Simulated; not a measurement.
**Collinear states of Sr2CrSbO6**

Computed with DFT PBE+U, scalar-relativistic, plane waves, PAW.

```
Sr Cr Sb O
1.0
     4.89095   -2.82077    0.00000
     4.89095    2.82077    0.00000
    -3.31255    0.00000    4.63122
Sr Cr Sb O
2 1 1 6
Direct
  0.25037 0.25037 0.24631
  0.74963 0.74963 0.75369
  0.00000 0.00000 0.50000
  0.50000 0.50000 0.00000
  0.74819 0.74819 0.30691
  0.25181 0.25181 0.69309
  0.28317 0.78015 0.78386
  0.78015 0.28317 0.78386
  0.71683 0.21985 0.21614
  0.21985 0.71683 0.21614
```

- plane-wave cutoff: 420 eV
- Γ-centred k-mesh: 6×6×6
- occupation rule: Gaussian smearing, 0.02 eV
- U_eff on Löwdin-orthogonalised atomic d orbitals: Cr 3.7 eV
- list of starting moments (μB, in atom order): 0 0 3 0 0 0 0 0 0 0
- check for lower electronic states after the SCF: on

All runs keep this geometry, which isn't relaxed for the lowest state (largest force there 0.115 eV/Å, pressure -1.1 GPa; forces reach 0.37 eV/Å in another state) and needn't be a stable compound; relaxing each order can shift differences of a few meV. The large starts are 0 0 4.5 0 0 0 0 0 0 0 μB. The small starts are 0 0 0.5 0 0 0 0 0 0 0 μB. Site moments are spin moments in atom-centred spheres that scale with the neighbour distance. The states are those that the runs reached from these starts; a lower one can exist. No antiferromagnetic start is among these.

Question: Starts tried: no spin; ferromagnetic; large parallel starting moments; small parallel starting moments. Which state comes out lowest, and what are the moments?

Answer: The lowest state is ferromagnetic, reached from every spin-polarised start, with site moments (μB) Cr +2.50.

```
                          start ends energy above lowest (meV/atom) site moments (μB) gap on mesh (eV) P (GPa)
                        no spin non-magnetic                             310     none over 0.05             metal     -0.9
                  ferromagnetic ferromagnetic                            0.00           Cr +2.50              1.50     -1.1
large parallel starting moments ferromagnetic                            0.00           Cr +2.50              1.50     -1.1
small parallel starting moments ferromagnetic                            0.00           Cr +2.50              1.50     -1.1
```

Run times: 4 timed runs behind this (PBE+U single point; inputs of 10 atoms) took 49 to 51 s of wall time each, on 2 threads (processor not recorded). The program was a development build.
